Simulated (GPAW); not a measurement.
# TiRh (P4/mmm) in GPAW: convergence with density grid spacing (A)

Aim: find how far density grid spacing (A) must go before the results for TiRh settle, at LDA. This setting moves, with any that are tied to it; all else stays.

All numbers are computed with GPAW 26.7.0; they aren't measurements. Logs are shortened: lines on timing, memory, paths and dates and some standing lists are left out, and cuts for length are marked. The log counts tension as positive stress, the text compression.

**1. The structure**

Symmetry: P4/mmm, No. 123, tetragonal system. The conventional cell has a = 2.988 Å, b = 2.988 Å, c = 3.350 Å, α = 90.00°, β = 90.00°, γ = 90.00°. Around Rh (site symmetry 4/mmm) lie 8 Ti at 2.70 Å and 4 Rh at 2.99 Å. Around Ti (site symmetry 4/mmm) lie 8 Rh at 2.70 Å and 4 Ti at 2.99 Å.

**2. With density grid spacing (A) 0.24**

run.py reads:

```python
from ase.dft.bandgap import bandgap
from ase.io import read, write
from ase.units import GPa
from gpaw import GPAW, PW

atoms = read('POSCAR')

calc = GPAW(mode=PW(600),
            h=0.24,
            xc='LDA',
            kpts={'size': (7, 7, 6), 'gamma': True},
            occupations={'name': 'fermi-dirac', 'width': 0.05},
            nbands=26,
            convergence={'density': 1e-05, 'energy': 1e-05},
            maxiter=100,
            txt='gpaw.txt')
atoms.calc = calc
energy = atoms.get_potential_energy()
forces = atoms.get_forces()
stress = atoms.get_stress()
calc.write('gs.gpw')
write('result.traj', atoms)
print(f'Energy: {energy:.6f} eV')
print('Forces (eV/A):')
print(forces.round(4))
print('Stress (GPa):', (stress / GPa).round(3))
print('Fermi level:', round(calc.get_fermi_level(), 4), 'eV')
print(f'Gap: {bandgap(calc)[0]:.4f} eV, direct: {bandgap(calc, direct=True)[0]:.4f} eV')
```

POSCAR reads:

```
TiRh
1.0
    2.9880000000      0.0000000000      0.0000000000
    0.0000000000      2.9880000000      0.0000000000
    0.0000000000      0.0000000000      3.3500000000
Rh Ti
1 1
Direct
    0.0000000000      0.0000000000      0.0000000000
    0.5000000000      0.5000000000      0.5000000000
```

Potentials or basis: the program's PAW data sets (release 1.2.1) made for this functional, pw.

On the command line:

```
$ OMP_NUM_THREADS=1 python run.py
```

Run time: 10 s. Hardware: 1 thread of Intel Xeon Platinum 8488C (Sapphire Rapids), shared host; peak memory 0.16 GiB.

What came out:

```
Free energy            : -17.6825 eV
Pressure               : -11.7 GPa
Band gap on the k mesh : none (metal or under the smearing width)
```

**3. With density grid spacing (A) 0.2**

run.py, as its differences from that of step 2:

```diff
@@ -8,3 +8,3 @@
 calc = GPAW(mode=PW(600),
-            h=0.24,
+            h=0.2,
             xc='LDA',
```

POSCAR is that of step 2.

Potentials or basis: the program's PAW data sets (release 1.2.1) made for this functional, pw.

On the command line:

```
$ OMP_NUM_THREADS=1 python run.py
```

Run time: 12 s. Hardware: 1 thread of Intel Xeon Platinum 8488C (Sapphire Rapids), shared host; peak memory 0.16 GiB.

Results:

```yaml
Free_energy: -17.6879 eV
Pressure: -11.4 GPa
Band_gap_on_the_k_mesh: none (metal or under the smearing width)
```

**4. With density grid spacing (A) 0.17**

run.py, as its differences from that of step 3:

```diff
@@ -8,3 +8,3 @@
 calc = GPAW(mode=PW(600),
-            h=0.2,
+            h=0.17,
             xc='LDA',
```

POSCAR is that of step 3.

On the command line:

```
$ OMP_NUM_THREADS=1 python run.py
```

It took 16 s on 1 thread of Intel Xeon Platinum 8488C (Sapphire Rapids), shared host; peak memory 0.16 GiB.

What came out:

| Item | Value |
| --- | --- |
| Free energy | -17.6879 eV |
| Pressure | -11.4 GPa |
| Band gap on the k mesh | none (metal or under the smearing width) |

**5. With density grid spacing (A) 0.15**

run.py, as its differences from that of step 4:

```diff
@@ -8,3 +8,3 @@
 calc = GPAW(mode=PW(600),
-            h=0.17,
+            h=0.15,
             xc='LDA',
```

POSCAR is that of step 4.

On the command line:

```
$ OMP_NUM_THREADS=1 python run.py
```

Run time: 15 s. Hardware: 1 thread of Intel Xeon Platinum 8488C (Sapphire Rapids), shared host; peak memory 0.17 GiB.

Results (log left out):

- Free energy: -17.6879 eV
- Pressure: -11.4 GPa
- Band gap on the k mesh: none (metal or under the smearing width)

**6. With density grid spacing (A) 0.13**

run.py, as its differences from that of step 5:

```diff
@@ -8,3 +8,3 @@
 calc = GPAW(mode=PW(600),
-            h=0.15,
+            h=0.13,
             xc='LDA',
```

POSCAR is that of step 5.

Potentials or basis: the program's PAW data sets (release 1.2.1) made for this functional, pw.

On the command line:

```
$ OMP_NUM_THREADS=1 python run.py
```

Run time: 27 s. Hardware: 1 thread of Intel Xeon Platinum 8488C (Sapphire Rapids), shared host; peak memory 0.19 GiB.

It converged, with:

```
Free energy            : -17.6879 eV
Pressure               : -11.4 GPa
Band gap on the k mesh : none (metal or under the smearing width)
```

**7. With density grid spacing (A) 0.11**

run.py, as its differences from that of step 6:

```diff
@@ -8,3 +8,3 @@
 calc = GPAW(mode=PW(600),
-            h=0.13,
+            h=0.11,
             xc='LDA',
```

POSCAR is that of step 6.

On the command line:

```
$ OMP_NUM_THREADS=1 python run.py
```

Run time: 34 s. Hardware: 1 thread of Intel Xeon Platinum 8488C (Sapphire Rapids), shared host; peak memory 0.22 GiB.

Results (log left out):

```
Free energy            : -17.6879 eV
Pressure               : -11.4 GPa
Band gap on the k mesh : none (metal or under the smearing width)
```

**8. With density grid spacing (A) 0.09**

run.py, as its differences from that of step 7:

```diff
@@ -8,3 +8,3 @@
 calc = GPAW(mode=PW(600),
-            h=0.11,
+            h=0.09,
             xc='LDA',
```

POSCAR is that of step 7.

Potentials or basis: the program's PAW data sets (release 1.2.1) made for this functional, pw.

On the command line:

```
$ OMP_NUM_THREADS=1 python run.py
```

gpaw.txt:

```text
__  _  _
 | _ |_)|_||  |
 |__||  | ||/\| - 26.7.0

Input parameters:
  mode=PW(ecut=600.0),
  convergence={'density': 1e-05, 'energy': 1e-05},
  h=0.09,
  kpts=MonkhorstPack(size=(7, 7, 6), gamma=True),
  maxiter=100,
  nbands=26,
  occupations=Occupations(name='fermi-dirac', width=0.05),
  xc=XC(name='LDA')

Diagonalizing LCAO Hamiltonian
Converting LCAO to pw mode
   .------.
  /|      |
 * |      |
 | |  Ti  |
 | .------.
 |/      /
 Rh-----*

Atoms  # Å, Bohr magnetons
|   | symbol |        x |        y |        z |    initial magnetic moments |
|---|--------|----------|----------|----------|-----------------------------|
| 0 |     Rh | 0.000000 | 0.000000 | 0.000000 | ( 0.0000,  0.0000,  0.0000) |
| 1 |     Ti | 1.494000 | 1.494000 | 1.675000 | ( 0.0000,  0.0000,  0.0000) |

Unit cell  # Å
| periodic |        x |        y |        z |  lengths |    angles |
|----------|----------|----------|----------|----------|-----------|
|      yes | 2.988000 | 0.000000 | 0.000000 | 2.988000 | 90.000000 |
|      yes | 0.000000 | 2.988000 | 0.000000 | 2.988000 | 90.000000 |
|      yes | 0.000000 | 0.000000 | 3.350000 | 3.350000 | 90.000000 |

Number of symmetries: 16
Symmetry operations  # r_c * U_cc + t_c -> r_c
|    | kind |            matrix            |
|----|------|------------------------------|
|  0 |  E   |  1, 0, 0,  0, 1, 0,  0, 0, 1 |
|  1 |  σ   |  1, 0, 0,  0, 1, 0,  0, 0,-1 |
|  2 |  σ   |  1, 0, 0,  0,-1, 0,  0, 0, 1 |
|  3 |  C2  |  1, 0, 0,  0,-1, 0,  0, 0,-1 |
|  4 |  σ   |  0, 1, 0,  1, 0, 0,  0, 0, 1 |
|  5 |  C2  |  0, 1, 0,  1, 0, 0,  0, 0,-1 |
|  6 |  C4  |  0, 1, 0, -1, 0, 0,  0, 0, 1 |
|  7 |  S4  |  0, 1, 0, -1, 0, 0,  0, 0,-1 |
|  8 |  C4  |  0,-1, 0,  1, 0, 0,  0, 0, 1 |
|  9 |  S4  |  0,-1, 0,  1, 0, 0,  0, 0,-1 |
| 10 |  σ   |  0,-1, 0, -1, 0, 0,  0, 0, 1 |
| 11 |  C2  |  0,-1, 0, -1, 0, 0,  0, 0,-1 |
| 12 |  σ   | -1, 0, 0,  0, 1, 0,  0, 0, 1 |
| 13 |  C2  | -1, 0, 0,  0, 1, 0,  0, 0,-1 |
| 14 |  C2  | -1, 0, 0,  0,-1, 0,  0, 0, 1 |
| 15 |  i   | -1, 0, 0,  0,-1, 0,  0, 0,-1 |

BZ-sampling:
  Number of BZ points: 294
  Number of IBZ points: 40

  Monkhorst-Pack size: [7, 7, 6]
  Monkhorst-Pack shift: [0.0, 0.0, 0.08333333333333333]

K-points  # in reciprocal-cell coordinates
|     |                                coordinates |     weight |
|-----|--------------------------------------------|------------|
|   0 | (  0.00000000,   0.00000000,   0.00000000) | 0.00340136 |
|   1 | (  0.00000000,   0.00000000,   0.16666667) | 0.00680272 |
|   2 | (  0.00000000,   0.00000000,   0.33333333) | 0.00680272 |
|   3 | (  0.00000000,   0.00000000,   0.50000000) | 0.00340136 |
|   4 | (  0.14285714,   0.00000000,   0.00000000) | 0.01360544 |
|   5 | (  0.14285714,   0.00000000,   0.16666667) | 0.02721088 |
|   6 | (  0.14285714,   0.00000000,   0.33333333) | 0.02721088 |
|   7 | (  0.14285714,   0.00000000,   0.50000000) | 0.01360544 |
|   8 | (  0.14285714,   0.14285714,   0.00000000) | 0.01360544 |
|   9 | (  0.14285714,   0.14285714,   0.16666667) | 0.02721088 |
| ... |                                            |            |
|  39 | (  0.42857143,   0.42857143,   0.50000000) | 0.01360544 |

Plane wave coefficients: 1018
Cutoff: 600.0 eV

Spin-components: 1 (collinear spins)
Bands:           26
Projectors:      12
Spin-degeneracy: 2
Datatype:        complex128

Parallelization:
  kpt:    1
  domain: 1
  band:   1

Density:
  Valence electrons: 27.0
  Components: 1
  Grid points: [35 35 40]
  Charge: 0.0  # |e|

Potential:
  Grid points: [35 35 40]

species:
  Rh:
    name:    Rhodium
    Z:       45.0
    valence: 15
    core:    30
    charge:  0.0  # [|e|]
    compensation charges:
      type: gauss
      rc: 0.38  # [Å]
      lmax: 2
    cutoffs:
      filter: 2.48  # [Å]
      core: 2.35  # [Å]
    projectors
    | kind |    occ | energy [eV] | rcut [Å] |
    |------|--------|-------------|----------|
    |   5s |  1.000 |      -4.582 |    1.270 |
    |   4p |  6.000 |     -50.540 |    1.381 |
    |   5p |  0.000 |      -0.969 |    1.381 |
    |   4d |  8.000 |      -6.147 |    1.244 |
    |    s |        |      22.630 |    1.270 |
    |    d |        |      21.064 |    1.244 |

    Using partial waves for Rh as LCAO basis

  Ti:
    name:    Titanium
    Z:       22.0
    valence: 12
    core:    10
    charge:  0.0  # [|e|]
    compensation charges:
      type: gauss
      rc: 0.38  # [Å]
      lmax: 2
    cutoffs:
      filter: 2.23  # [Å]
      core: 1.02  # [Å]
    projectors
    | kind |    occ | energy [eV] | rcut [Å] |
    |------|--------|-------------|----------|
    |   3s |  2.000 |     -62.257 |    1.270 |
    |   4s |  2.000 |      -4.593 |    1.270 |
    |   3p |  6.000 |     -38.791 |    1.058 |
    |   4p |  0.000 |      -1.536 |    1.058 |
    |   3d |  2.000 |      -4.463 |    1.058 |
    |    d |        |      22.748 |    1.058 |

    Using partial waves for Ti as LCAO basis

Reference energy: -153183.079293  # eV

eigensolver:
  PPCG
  Converge bands: occupied
  niter=2

density mixing:
  MSR1-Mixer
  Pratt-step length: 0.05
  Maximum mixing coefficient: 0.75
  Old densities: 10
  SVD Regularization: 0.005
  Good broyden scale: 1.0
  Trust region scale: 1.0
  Backstep threshold: 4.0
  History deletion threshold: 6.0
  Fourier metric: weight=20.0, sigma=0.015

occupation numbers:
  Fermi-Dirac:
    width: 0.0500  # eV

poisson solver:
  ecut: 4800.0  # eV

xc functional:
  name: None

convergence criteria:
- Maximum integral of absolute [dens]ity change: 1e-05 electrons / valence electron
- Maximum [total energy] change in last 3 cyles: 1e-05 eV / valence electron
- Maximum integral of absolute [eigenst]ate change: 4e-08 eV^2 / valence electron
maximum number of iterations: 100

SCF iterations
|iter     | |      energy | eigst |  dens |
|---------|-|-------------|-------|-------|
|iter:   1| |  -19.056653 | +0.14 |       |
|iter:   2| |  -18.559661 | -2.31 | -1.06 |
|iter:   3| |  -17.848594 | -1.95 | -1.15 |
|iter:   4| |  -17.682661 | -2.25 | -1.48 |
|iter:   5| |  -17.677616 | -3.75 | -2.15 |
|iter:   6| |  -17.675295 | -3.38 | -2.33 |
|iter:   7| |  -17.675391 | -5.55 | -3.35 |
|iter:   8| |  -17.675401c| -5.93 | -3.53 |
|iter:   9| |  -17.675401c| -7.23 | -4.29 |
|iter:  10| |  -17.675400c| -8.21c| -4.59 |
|iter:  11| |  -17.675400c| -8.44c| -5.46c|

Converged in 11 steps
Energy contributions relative to reference atoms: (reference = -153183.079293)

Energy contributions:
  Kinetic:          -1.205105
  Coulomb:          -2.359222
  Zero:             -0.060144
  External:          0.000000
  Xc:              -14.038438
  Entropy:          -0.024982
  Spinorbit:         0.000000
  ----------------------------
  Free energy:     -17.687890
  Extrapolated:    -17.675400

dipole moment: (-9.077008, -9.077008, -10.176700)  # |e|*Ang

Fermi level: 10.495
Eigenvalues  # (at kpt = [0.000, 0.000, 0.000])
| band index |      eig [eV] | occ [0-2] |
|------------|---------------|-----------|
|          0 |       -46.367 |     2.000 |
|        ... |               |           |
|          5 |       -22.776 |     2.000 |
|          6 |       -22.776 |     2.000 |
|          7 |         3.066 |     2.000 |
|          8 |         5.299 |     2.000 |
|          9 |         5.433 |     2.000 |
|         10 |         8.057 |     2.000 |
[... 8 lines left out ...]
|         19 |        20.381 |     0.000 |
|         20 |        20.381 |     0.000 |
|        ... |               |           |
|         25 |        29.256 |     0.000 |

No gap
No difference between direct/indirect transitions

Forces  # eV/Ang
|        x |       y |       z |
|----------|---------|---------|
|  0.00000 | 0.00000 | 0.00000 |  # Rh   0
| -0.00000 | 0.00000 | 0.00000 |  # Ti   1

Stress tensor  # eV/Ang^3
|        x |        y |        z |
|----------|----------|----------|
| 0.070533 | 0.000000 | 0.000000 |
| 0.000000 | 0.070533 | 0.000000 |
| 0.000000 | 0.000000 | 0.073263 |

# Writing to gs.gpw (mode='')
```

Run time: 68 s. Hardware: 1 thread of Intel Xeon Platinum 8488C (Sapphire Rapids), shared host; peak memory 0.3 GiB.

What came out:

```yaml
Free_energy: -17.6879 eV
Pressure: -11.4 GPa
Band_gap_on_the_k_mesh: none (metal or under the smearing width)
```

**9. Result**

| density grid spacing (A) | energy less the tightest run, at zero smearing (meV/atom) | pressure (GPa) | SCF cycles | CPU time (s) | peak memory (GiB) |
| --- | --- | --- | --- | --- | --- |
| 0.24 | 2.68 | -11.67 | 11 | 10 | 0.16 |
| 0.2 | 0.00 | -11.44 | 11 | 12 | 0.16 |
| 0.17 | 0.00 | -11.45 | 11 | 16 | 0.16 |
| 0.15 | 0.00 | -11.45 | 11 | 15 | 0.17 |
| 0.13 | 0.00 | -11.45 | 11 | 27 | 0.19 |
| 0.11 | 0.00 | -11.45 | 11 | 34 | 0.22 |
| 0.09 | 0.00 | -11.45 | 11 | 68 | 0.3 |

Against the tightest run, the energy stays within 1 meV/atom from 0.2 on; the pressure stays within 0.1 GPa from 0.2 on. The tightest run that finished is the yardstick and may itself not be fully converged.
